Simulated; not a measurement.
Input of a run:

The input input.yaml:

```yaml
crystal:
  lattice:
    - [4.3397285508, 0.0, 0.0]
    - [-2.1698642754, 3.7583151705, 0.0]
    - [0.0, 0.0, 7.13261692]
  atoms:
    - { symbol: Eu, position: [0.0, 0.0, 0.0], spin: 7.0 }
    - { symbol: Cd, position: [0.3333333333, 0.6666666667, 0.63840882] }
    - { symbol: Cd, position: [0.6666666667, 0.3333333333, 0.36159118] }
    - { symbol: P, position: [0.3333333333, 0.6666666667, 0.24702766] }
    - { symbol: P, position: [0.6666666667, 0.3333333333, 0.75297234] }
hamiltonian:
  xc: r2scan
  pseudopotentials: { kind: paw }
magnetization:
  spin_polarized: true
kpoints:
  mp_grid: { grid: [7, 7, 4] }
  band_path:
    path:
      - [[0.0, 0.0, 0.0], [0.5, 0.0, 0.0], [0.3333333333, 0.3333333333, 0.0], [0.0, 0.0, 0.0], [0.0, 0.0, 0.5], [0.5, 0.0, 0.5], [0.3333333333, 0.3333333333, 0.5], [0.0, 0.0, 0.5]]
      - [[0.5, 0.0, 0.5], [0.5, 0.0, 0.0]]
      - [[0.3333333333, 0.3333333333, 0.0], [0.3333333333, 0.3333333333, 0.5]]
    npoints: 14
scf:
  occupations: { method: fermi_dirac, width: 0.05 }
  n_extra_bands: 12
output:
  forces: true
  stress: true
  eigenvalues: true
  fatbands: true
```

Potentials or basis: built-in PAW.

Launch:

```sh
$ dft run input.yaml --threads 2 --pin off --max-ram 5632MiB --backend cpu --events-out ev --progress --plain --runs-dir out
```

(1) Estimate the site moments.

(2) What does it give for the band gap on the k mesh?

Answers

(1) Eu +6.84; Cd +0.00; P -0.02 μB.

(2) 0.05 eV, direct.

Caveat: the magnetic or orbital state may not be the lowest; spin-orbit coupling is left out, which moves the levels of the heavy elements; a cell with one magnetic atom can't hold antiferromagnetic order, which such compounds often take; without U or exact exchange the f levels are misplaced, which can close gaps and shift moments and volumes.

Time and hardware: the r2SCAN band structure behind this (5 atoms in its input) took 78 s of wall time on 2 threads of Intel Xeon Platinum 8259CL (Skylake/Cascade Lake), with a peak memory of 1.2 GiB. The host was shared, and the program was a development build.
